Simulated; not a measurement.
What moves the field gradients of K2PdC4S4N4?

Cell of run 1: an entry of the Crystallography Open Database (COD).

Space group P2_1/c (No. 14); a = 4.2800, b = 12.9000, c = 11.1100 Å, β = 98.20°.

```csv
site,Wyckoff,site symmetry,x,y,z
K,4e,1,0.6850,0.8537,0.5299
Pd,2a,-1,0.0000,0.0000,0.0000
C7,4e,1,0.0340,0.9246,0.2739
C11,4e,1,0.2170,0.8453,0.7984
S15,4e,1,0.1210,0.8363,0.9358
S19,4e,1,0.7650,0.9066,0.1499
N23,4e,1,0.2740,0.8497,0.6922
N27,4e,1,0.2020,0.9359,0.3637
```

One atom of each set is listed.

Relaxed positions (PBE, cell held):

K (0.7205, 0.8569, 0.5322)
Pd (0.0000, 0.0000, 0.0000)
C7 (0.0328, 0.9246, 0.2768)
C11 (0.2342, 0.8431, 0.7979)
S15 (0.1444, 0.8359, 0.9384)
S19 (0.7815, 0.9067, 0.1503)
N23 (0.2975, 0.8431, 0.6983)
N27 (0.1928, 0.9338, 0.3718)

All runs are DFT with the program (plane waves and PAW, scalar-relativistic unless spin–orbit coupling is named, Γ-centred meshes, Fermi–Dirac smearing where given) in this cell.

Run 1: PBE, atoms as given; 420 eV, 7×3×3 k-points, smearing 0.02 eV.
Run 2: PBE, atoms relaxed; 420 eV, 7×3×3 k-points, smearing 0.02 eV.
Run 3: r2SCAN, at the relaxed atoms; 500 eV, 7×3×3 k-points, smearing 0.02 eV.

```json
{"run": "1", "Pd V_zz (η)": "-10.14 (0.49)", "S15 V_zz (η)": "19.41 (0.67)", "S19 V_zz (η)": "21.7 (0.92)", "N23 V_zz (η)": "-3.98 (0.83)", "N27 V_zz (η)": "-6.01 (0.44)"}
{"run": "2", "Pd V_zz (η)": "-9.90 (0.35)", "S15 V_zz (η)": "21.0 (0.71)", "S19 V_zz (η)": "20.6 (0.88)", "N23 V_zz (η)": "-5.69 (0.49)", "N27 V_zz (η)": "-5.22 (0.57)"}
{"run": "3", "Pd V_zz (η)": "?", "S15 V_zz (η)": "?", "S19 V_zz (η)": "?", "N23 V_zz (η)": "?", "N27 V_zz (η)": "?"}
```

V_zz in 10²¹ V/m²; 5 of the 8 sets of like atoms are followed.

Question: Estimate the row of run 3.

Answer: Pd: -9.70 (0.37); S15: 21.4 (0.66); S19: 21.1 (0.84); N23: -5.77 (0.49); N27: -5.29 (0.57). It lies nearest to run 2, from whose tensors on these sites it differs by 0.58 at most (largest principal value of the difference, on S15). Taken one at a time, the positions of the atoms (as given or relaxed) move the tensors on these sites by up to 2.28 (largest principal value of the change, on S15), the functional (r2SCAN with its higher cutoff) by 0.58 (S15).

Without spin–orbit coupling (the program notes it for Pd) the gradients can shift by some per cent, and by up to a factor of two, as the program warns. With these PAW files V_zz is typically within 2 to 3 % of all-electron values, but misses above 10 % occur on Pd. The database positions were far from equilibrium, so the relaxed structure may not be the compound's real one. In runs 1, 3 the atoms aren't at the calculated equilibrium (largest force 5.6, 0.89 eV/Å). Run 1: The database positions are far from the calculated equilibrium, so these values describe the entry as written and may be far from the real compound's.

Timing: 3 timed runs behind this (inputs of 30 atoms) took 3.6 to 13 min of wall time each, on one thread of Arm Neoverse V2. Launch command: `dft run input.yaml --threads 1 --pin off --max-ram 3072MiB --backend cpu --events-out ev --progress --plain --runs-dir out`. The hosts were shared, so the times are rough. The program was a development build.
